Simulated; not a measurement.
## ZnS with La replacing Zn: Gradients around a point defect

Defect: La replacing Zn, cell charge +1, 32 atoms; a supercell of ZnS (space group P6_3mc) built from a structure deposited in the COD, with the ions relaxed around the defect (PBE).

```cif
data_structure
_symmetry_space_group_name_H-M 'P 1'
_symmetry_Int_Tables_number 1
_cell_length_a 7.6454
_cell_length_b 7.6454
_cell_length_c 12.5200
_cell_angle_alpha 90.000
_cell_angle_beta 90.000
_cell_angle_gamma 120.000
_cell_volume 633.78
loop_
_atom_site_label
_atom_site_type_symbol
_atom_site_fract_x
_atom_site_fract_y
_atom_site_fract_z
_atom_site_occupancy
La1 La 0.00000 0.00000 0.00675 1
Zn2 Zn 0.00505 0.50252 0.00203 1
Zn3 Zn 0.49748 0.99495 0.00203 1
Zn4 Zn 0.49748 0.50252 0.00203 1
Zn5 Zn 0.00000 0.00000 0.50015 1
Zn6 Zn 0.99867 0.49933 0.49902 1
Zn7 Zn 0.50067 0.00133 0.49902 1
Zn8 Zn 0.50067 0.49933 0.49902 1
Zn9 Zn 0.17251 0.34503 0.25927 1
Zn10 Zn 0.17251 0.82749 0.25927 1
Zn11 Zn 0.66667 0.33333 0.25115 1
Zn12 Zn 0.65497 0.82749 0.25927 1
Zn13 Zn 0.33934 0.16967 0.73870 1
Zn14 Zn 0.33333 0.66667 0.74635 1
Zn15 Zn 0.83033 0.16967 0.73870 1
Zn16 Zn 0.83033 0.66066 0.73870 1
S17 S 0.00000 0.00000 0.22119 1
S18 S 0.00073 0.50037 0.18721 1
S19 S 0.49963 0.99927 0.18721 1
S20 S 0.49963 0.50037 0.18721 1
S21 S 0.00000 0.00000 0.68921 1
S22 S 0.00315 0.50158 0.68380 1
S23 S 0.49842 0.99685 0.68380 1
S24 S 0.49842 0.50158 0.68380 1
S25 S 0.16773 0.33545 0.44272 1
S26 S 0.16773 0.83227 0.44272 1
S27 S 0.66667 0.33333 0.43658 1
S28 S 0.66455 0.83227 0.44272 1
S29 S 0.37145 0.18573 0.92492 1
S30 S 0.33333 0.66667 0.93562 1
S31 S 0.81427 0.18573 0.92492 1
S32 S 0.81427 0.62855 0.92492 1
```

Sites (sets of like atoms) are named by element and the number of their first atom in this list.

The defect sits at fractional position (0.0000, 0.0000, 0.0068).

Method: Kohn–Sham DFT, PBE, plane waves and PAW, scalar-relativistic, 420 eV cutoff, Γ-centred 3×3×2 k-points, Fermi–Dirac smearing 0.01 eV, cell charge +1.

V_zz is the principal component of the electric field gradient with the largest magnitude, η = (V_xx − V_yy)/V_zz and C_Q = eQV_zz/h.

Moments used: Q(139La) = 206.0 mb; Q(33S) = -69.40 mb; Q(67Zn) = 122.0 mb.

The last gradient column comes from a run on the pure host: its own cell of 8 atoms at the same lattice, PBE, 10×10×3 k-points, ions relaxed with PBE. Small differences can come from the two k-meshes.

Problem. What gradients do the nuclei at and around the defect feel?

Solution. The run is not spin-polarised.

```tsv
site	atoms alike	distance (Å)	to the next image (Å)	V_zz (10²¹ V/m²)	η	C_Q (MHz)	V_zz (η) in the pure host
La	1	0.00	7.65	-5.36	0.00	-26.7	Zn 0.15 (0.00)
S29	3	2.66	5.74	-8.92	0.08	15.0	0.18 (0.00)
S17	1	2.68	8.10	-8.68	0.00	14.6	0.11 (0.00)
Zn2	3	3.82	3.82	2.24	0.51	6.60	0.15 (0.00)
Zn9	3	3.90	6.59	-2.34	0.28	-6.91	-0.007 (0.00)
S21	1	3.98	8.54	-0.50	0.00	0.832	0.11 (0.00)
S27	1	6.96	6.96	0.67	0.00	-1.13	0.18 (0.00)
Zn6	3	7.25	7.25	0.37	0.45	1.08	0.15 (0.00)
```

The nearest sites are listed, then the nearest (where missing) and the farthest of each element: 8 of 16 sites, with |V_zz| up to 2.47 on the others.

Against the pure host, among the host's own atoms, the gradient tensor moves most on S29 at 2.66 Å, by 8.86 along its most changed direction (V_zz from 0.18 to -8.92, now along another axis); on Zn6, the farthest listed (7.25 Å), it moves by 0.31. On S29 and Zn2 the largest value lies along another axis than in the host, so the two V_zz can't be compared directly. On S17 and S21 the defect's part outweighs the host's, and V_zz turns sign along the same axis.

The impurity has 4 S at 2.66–2.68 Å.

The defect repeats with the cell of 32 atoms, so it feels its images. Zn2, S27 and Zn6 lie about as near to a second image as to the first, so V_zz and η there (zeros too) aren't those beside a lone defect. The relaxation keeps the site symmetry 3m of the start, so the impurity can move only along its axis; a start off the site could end lower. A uniform background compensates the cell's charge. Without spin–orbit coupling (the program notes it for La) the gradients can shift by some per cent, and by up to a factor of two, as the program warns.

The relaxation (5 steps) took 6.9 min of wall time (6.9 min of CPU time) and 1.4 GiB at its peak, on 1 thread of Arm Neoverse V1 (aarch64; 8 cores open to the job, memory cap 3.0 GiB, no GPU), a shared host with a load of 0.6 a core.
